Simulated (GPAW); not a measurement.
# Zr (Im-3m) in GPAW: equation of state with PBE+U

Aim: the equation of state of Zr with PBE+U.

Everything below comes from runs of GPAW 26.7.0. Logs are shortened: lines on timing, memory, paths and dates and some standing lists are left out, and cuts for length are marked. The log counts tension as positive stress, the text compression.

## 1. The structure

It takes space group Im-3m (No. 229, cubic). Conventional cell: a = 3.620 Å, b = 3.620 Å, c = 3.620 Å, α = 90.00°, β = 90.00°, γ = 90.00°. Zr (site symmetry m-3m) is surrounded by 8 Zr at 3.14 Å.

This isn't the form of Zr at room conditions, which is hcp.

## 2. Equation of state, PBE+U

Input file run.py:

```python
from ase.eos import EquationOfState
from ase.io import Trajectory, read
from ase.units import GPa
from gpaw import GPAW, PW

atoms = read('POSCAR')

traj = Trajectory('eos.traj', 'w')
volumes, energies = [], []
for x in [0.94, 0.96, 0.98, 1.0, 1.02, 1.04, 1.06]:
    a = atoms.copy()
    a.set_cell(atoms.cell * x**(1 / 3), scale_atoms=True)
    calc = GPAW(mode=PW(600),
                xc='PBE',
                kpts={'size': (10, 10, 10), 'gamma': True},
                occupations={'name': 'fermi-dirac', 'width': 0.05},
                setups={'Zr': ':d,6.2'},
                nbands=14,
                convergence={'density': 1e-05, 'energy': 1e-05},
                maxiter=150,
                txt=f'eos-{x:.2f}.txt')
    a.calc = calc
    energies.append(a.get_potential_energy(force_consistent=True))
    volumes.append(a.get_volume())
    p = -a.get_stress()[:3].mean() / GPa
    calc.write(f'eos-{x:.2f}.gpw')
    traj.write(a)
    print(f'{x:.2f} {volumes[-1]:10.4f} A^3 {energies[-1]:14.6f} eV {p:9.3f} GPa', flush=True)

v0, e0, B = EquationOfState(volumes, energies, eos='birchmurnaghan').fit()
print(f'V0 = {v0:.4f} A^3, E0 = {e0:.6f} eV, B0 = {B / GPa:.2f} GPa')
```

Input file POSCAR:

```
Zr
1.0
   -1.8100000000      1.8100000000      1.8100000000
    1.8100000000     -1.8100000000      1.8100000000
    1.8100000000      1.8100000000     -1.8100000000
Zr
1
Direct
    0.0000000000      0.0000000000      0.0000000000
```

Potentials or basis: GPAW PAW data sets (gpaw-data 1.2.1), pw.

Started as:

```sh
> OMP_NUM_THREADS=1 python run.py
```

Output:

```text
__  _  _
 | _ |_)|_||  |
 |__||  | ||/\| - 26.7.0

Input parameters:
  mode=PW(ecut=600.0),
  convergence={'density': 1e-05, 'energy': 1e-05},
  kpts=MonkhorstPack(size=(10, 10, 10), gamma=True),
  maxiter=150,
  nbands=14,
  occupations=Occupations(name='fermi-dirac', width=0.05),
  setups={'Zr': ':d,6.2'},
  xc=XC(name='PBE')

Diagonalizing LCAO Hamiltonian
Converting LCAO to pw mode

       Zr

Atoms  # Å, Bohr magnetons
|   | symbol |        x |        y |        z |    initial magnetic moments |
|---|--------|----------|----------|----------|-----------------------------|
| 0 |     Zr | 0.000000 | 0.000000 | 0.000000 | ( 0.0000,  0.0000,  0.0000) |

Unit cell  # Å
| periodic |         x |         y |         z |  lengths |     angles |
|----------|-----------|-----------|-----------|----------|------------|
|      yes | -1.773051 |  1.773051 |  1.773051 | 3.071014 | 109.471221 |
|      yes |  1.773051 | -1.773051 |  1.773051 | 3.071014 | 109.471221 |
|      yes |  1.773051 |  1.773051 | -1.773051 | 3.071014 | 109.471221 |

Number of symmetries: 48
Symmetry operations  # r_c * U_cc + t_c -> r_c
|    | kind |            matrix            |
|----|------|------------------------------|
|  0 |  σ   |  1, 1, 1,  0, 0,-1,  0,-1, 0 |
|  1 |  C4  |  1, 1, 1,  0, 0,-1, -1, 0, 0 |
|  2 |  C2  |  1, 1, 1,  0,-1, 0,  0, 0,-1 |
|  3 |  S6  |  1, 1, 1,  0,-1, 0, -1, 0, 0 |
|  4 |  S6  |  1, 1, 1, -1, 0, 0,  0, 0,-1 |
|  5 |  C4  |  1, 1, 1, -1, 0, 0,  0,-1, 0 |
|  6 |  E   |  1, 0, 0,  0, 1, 0,  0, 0, 1 |
|  7 |  σ   |  1, 0, 0,  0, 1, 0, -1,-1,-1 |
|  8 |  σ   |  1, 0, 0,  0, 0, 1,  0, 1, 0 |
|  9 |  C3  |  1, 0, 0,  0, 0, 1, -1,-1,-1 |
| 10 |  C3  |  1, 0, 0, -1,-1,-1,  0, 1, 0 |
| 11 |  σ   |  1, 0, 0, -1,-1,-1,  0, 0, 1 |
| 12 |  σ   |  0, 1, 0,  1, 0, 0,  0, 0, 1 |
| 13 |  C2  |  0, 1, 0,  1, 0, 0, -1,-1,-1 |
| 14 |  C3  |  0, 1, 0,  0, 0, 1,  1, 0, 0 |
| 15 |  S4  |  0, 1, 0,  0, 0, 1, -1,-1,-1 |
| 16 |  S4  |  0, 1, 0, -1,-1,-1,  1, 0, 0 |
| 17 |  C3  |  0, 1, 0, -1,-1,-1,  0, 0, 1 |
| 18 |  C3  |  0, 0, 1,  1, 0, 0,  0, 1, 0 |
| 19 |  S4  |  0, 0, 1,  1, 0, 0, -1,-1,-1 |
| 20 |  σ   |  0, 0, 1,  0, 1, 0,  1, 0, 0 |
| 21 |  C3  |  0, 0, 1,  0, 1, 0, -1,-1,-1 |
| 22 |  C2  |  0, 0, 1, -1,-1,-1,  1, 0, 0 |
| 23 |  S4  |  0, 0, 1, -1,-1,-1,  0, 1, 0 |
| 24 |  C4  |  0, 0,-1,  1, 1, 1,  0,-1, 0 |
| 25 |  σ   |  0, 0,-1,  1, 1, 1, -1, 0, 0 |
| 26 |  S6  |  0, 0,-1,  0,-1, 0,  1, 1, 1 |
| 27 |  C2  |  0, 0,-1,  0,-1, 0, -1, 0, 0 |
| 28 |  C4  |  0, 0,-1, -1, 0, 0,  1, 1, 1 |
| 29 |  S6  |  0, 0,-1, -1, 0, 0,  0,-1, 0 |
| 30 |  S6  |  0,-1, 0,  1, 1, 1,  0, 0,-1 |
| 31 |  C4  |  0,-1, 0,  1, 1, 1, -1, 0, 0 |
| 32 |  C4  |  0,-1, 0,  0, 0,-1,  1, 1, 1 |
| 33 |  S6  |  0,-1, 0,  0, 0,-1, -1, 0, 0 |
| 34 |  σ   |  0,-1, 0, -1, 0, 0,  1, 1, 1 |
| 35 |  C2  |  0,-1, 0, -1, 0, 0,  0, 0,-1 |
| 36 |  C2  | -1, 0, 0,  1, 1, 1,  0, 0,-1 |
| 37 |  S6  | -1, 0, 0,  1, 1, 1,  0,-1, 0 |
| 38 |  S6  | -1, 0, 0,  0, 0,-1,  1, 1, 1 |
| 39 |  C2  | -1, 0, 0,  0, 0,-1,  0,-1, 0 |
| 40 |  C2  | -1, 0, 0,  0,-1, 0,  1, 1, 1 |
| 41 |  i   | -1, 0, 0,  0,-1, 0,  0, 0,-1 |
| 42 |  S4  | -1,-1,-1,  1, 0, 0,  0, 1, 0 |
| 43 |  C3  | -1,-1,-1,  1, 0, 0,  0, 0, 1 |
| 44 |  C3  | -1,-1,-1,  0, 1, 0,  1, 0, 0 |
| 45 |  σ   | -1,-1,-1,  0, 1, 0,  0, 0, 1 |
| 46 |  S4  | -1,-1,-1,  0, 0, 1,  1, 0, 0 |
| 47 |  C2  | -1,-1,-1,  0, 0, 1,  0, 1, 0 |

BZ-sampling:
  Number of BZ points: 1000
  Number of IBZ points: 47

  Monkhorst-Pack size: [10, 10, 10]
  Monkhorst-Pack shift: [0.05, 0.05, 0.05]

K-points  # in reciprocal-cell coordinates
|     |                                coordinates |     weight |
|-----|--------------------------------------------|------------|
|   0 | (  0.00000000,   0.00000000,   0.00000000) | 0.00100000 |
|   1 | (  0.10000000,   0.00000000,   0.00000000) | 0.01200000 |
|   2 | (  0.10000000,   0.10000000,  -0.10000000) | 0.00600000 |
|   3 | (  0.20000000,   0.00000000,  -0.10000000) | 0.02400000 |
|   4 | (  0.20000000,   0.00000000,   0.00000000) | 0.01200000 |
|   5 | (  0.20000000,   0.10000000,  -0.10000000) | 0.02400000 |
|   6 | (  0.20000000,   0.20000000,  -0.20000000) | 0.00600000 |
|   7 | (  0.30000000,  -0.10000000,  -0.10000000) | 0.00800000 |
|   8 | (  0.30000000,   0.00000000,  -0.10000000) | 0.04800000 |
|   9 | (  0.30000000,   0.00000000,   0.00000000) | 0.01200000 |
| ... |                                            |            |
|  46 | (  0.50000000,   0.50000000,   0.50000000) | 0.00100000 |

Plane wave coefficients: 767
Cutoff: 600.0 eV

Spin-components: 1 (collinear spins)
Bands:           14
Projectors:      6
Spin-degeneracy: 2
Datatype:        complex128

Parallelization:
  kpt:    1
  domain: 1
  band:   1

Density:
  Valence electrons: 12.0
  Components: 1
  Grid points: [18 18 18]
  Charge: 0.0  # |e|

Potential:
  Grid points: [18 18 18]

species:
  Zr:
    name:    Zirconium
    Z:       40.0
    valence: 12
    core:    28
    charge:  0.0  # [|e|]
    Hubbard: {U: 6.2,  # eV
              l: 2,
              scale: True}
    compensation charges:
      type: gauss
      rc: 0.40  # [Å]
      lmax: 2
    cutoffs:
      filter: 2.39  # [Å]
      core: 1.59  # [Å]
    projectors
    | kind |    occ | energy [eV] | rcut [Å] |
    |------|--------|-------------|----------|
    |   4s |  2.000 |     -54.478 |    1.323 |
    |   5s |  2.000 |      -4.438 |    1.323 |
    |   4p |  6.000 |     -32.467 |    1.334 |
    |   5p |  0.000 |      -1.470 |    1.334 |
    |   4d |  2.000 |      -3.600 |    1.244 |
    |    d |        |      23.611 |    1.244 |

    Using partial waves for Zr as LCAO basis

Reference energy: -97893.571235  # eV

eigensolver:
  PPCG
  Converge bands: occupied
  niter=2

density mixing:
  MSR1-Mixer
  Pratt-step length: 0.05
  Maximum mixing coefficient: 0.75
  Old densities: 10
  SVD Regularization: 0.005
  Good broyden scale: 1.0
  Trust region scale: 1.0
  Backstep threshold: 4.0
  History deletion threshold: 6.0
  Fourier metric: weight=20.0, sigma=0.015

occupation numbers:
  Fermi-Dirac:
    width: 0.0500  # eV

poisson solver:
  ecut: 4800.0  # eV

xc functional:
  name: PBE with 2 nearest neighbor stencil

convergence criteria:
[... 6 lines left out ...]
|iter     | |      energy | eigst |  dens |
|---------|-|-------------|-------|-------|
|iter:   1| |   -2.621394 | +0.32 |       |
|iter:   2| |   -2.562550 | -2.02 | -1.05 |
|iter:   3| |   -2.218165 | -1.23 | -1.08 |
|iter:   4| |   -2.211962 | -2.42 | -1.66 |
|iter:   5| |   -2.212377 | -4.00 | -2.18 |
|iter:   6| |   -2.212388 | -5.65 | -3.56 |
|iter:   7| |   -2.212392c| -6.98 | -4.01 |
|iter:   8| |   -2.212393c| -7.75c| -4.86 |
|iter:   9| |   -2.212394c| -7.75c| -5.08c|

Converged in 9 steps
Energy contributions relative to reference atoms: (reference = -97893.571235)

Energy contributions:
  Kinetic:           4.722577
  Coulomb:          -5.410210
  Zero:              0.430782
  External:          0.000000
  Xc:               -1.948518
  Entropy:          -0.014048
  Spinorbit:         0.000000
  ----------------------------
  Free energy:      -2.219418
  Extrapolated:     -2.212394

dipole moment: (-6.482652, -6.482652, -6.482652)  # |e|*Ang

Fermi level: 10.726
Eigenvalues  # (at kpt = [0.000, 0.000, 0.000])
| band index |      eig [eV] | occ [0-2] |
|------------|---------------|-----------|
|          0 |       -39.712 |     2.000 |
|          1 |       -17.094 |     2.000 |
|          2 |       -17.094 |     2.000 |
|          3 |       -17.094 |     2.000 |
|          4 |         4.171 |     2.000 |
|          5 |        12.639 |     0.000 |
|          6 |        12.639 |     0.000 |
|          7 |        12.639 |     0.000 |
|          8 |        15.199 |     0.000 |
|          9 |        15.199 |     0.000 |
|         10 |        22.295 |     0.000 |
|         11 |        22.295 |     0.000 |
|         12 |        22.295 |     0.000 |
|         13 |        32.298 |     0.000 |

No gap
No difference between direct/indirect transitions

Stress tensor  # eV/Ang^3
|         x |         y |         z |
|-----------|-----------|-----------|
| -0.156151 |  0.000000 |  0.000000 |
|  0.000000 | -0.156151 |  0.000000 |
|  0.000000 |  0.000000 | -0.156151 |

# Writing to eos-0.94.gpw (mode='')
```

stdout:

```text
0.94    22.2958 A^3      -2.219418 eV    25.018 GPa
0.96    22.7702 A^3      -2.289083 eV    21.820 GPa
0.98    23.2446 A^3      -2.349704 eV    18.919 GPa
1.00    23.7190 A^3      -2.402211 eV    16.336 GPa
1.02    24.1933 A^3      -2.447452 eV    14.007 GPa
1.04    24.6677 A^3      -2.486065 eV    11.844 GPa
1.06    25.1421 A^3      -2.518506 eV     9.762 GPa
<dir> UserWarning: The minimum volume of your fit is not in your volumes.  You may not have a minimum in your dataset!
  warnings.warn(
V0 = 28.7353 A^3, E0 = -2.617801 eV, B0 = 55.27 GPa
```

eos-0.98.txt:

```text
SCF iterations
|iter     | |      energy | eigst |  dens |
|---------|-|-------------|-------|-------|
|iter:   1| |   -2.767918 | +0.27 |       |
|iter:   2| |   -2.706322 | -2.02 | -1.03 |
|iter:   3| |   -2.347802 | -1.19 | -1.06 |
|iter:   4| |   -2.341645 | -2.39 | -1.65 |
|iter:   5| |   -2.342005 | -3.91 | -2.17 |
[... 36 lines left out ...]
|         10 |        21.669 |     0.000 |
|         11 |        21.669 |     0.000 |
|         12 |        21.669 |     0.000 |
|         13 |        31.234 |     0.000 |

No gap
No difference between direct/indirect transitions

Stress tensor  # eV/Ang^3
|         x |         y |         z |
|-----------|-----------|-----------|
| -0.118084 |  0.000000 |  0.000000 |
|  0.000000 | -0.118084 | -0.000000 |
|  0.000000 | -0.000000 | -0.118084 |

# Writing to eos-0.98.gpw (mode='')
```

It took 76 s on 1 thread of Arm Neoverse V1, shared host; peak memory 0.19 GiB.

What came out:

- Equilibrium volume: outside the volumes run

Energy against volume, from the lowest point:
```csv
volume (Å³/atom),energy (meV/atom)
22.296,299.09
22.770,229.42
23.245,168.80
23.719,116.30
24.193,71.05
24.668,32.44
25.142,0.00
```

Caveat: the U is typed as a test and isn't derived for this compound.
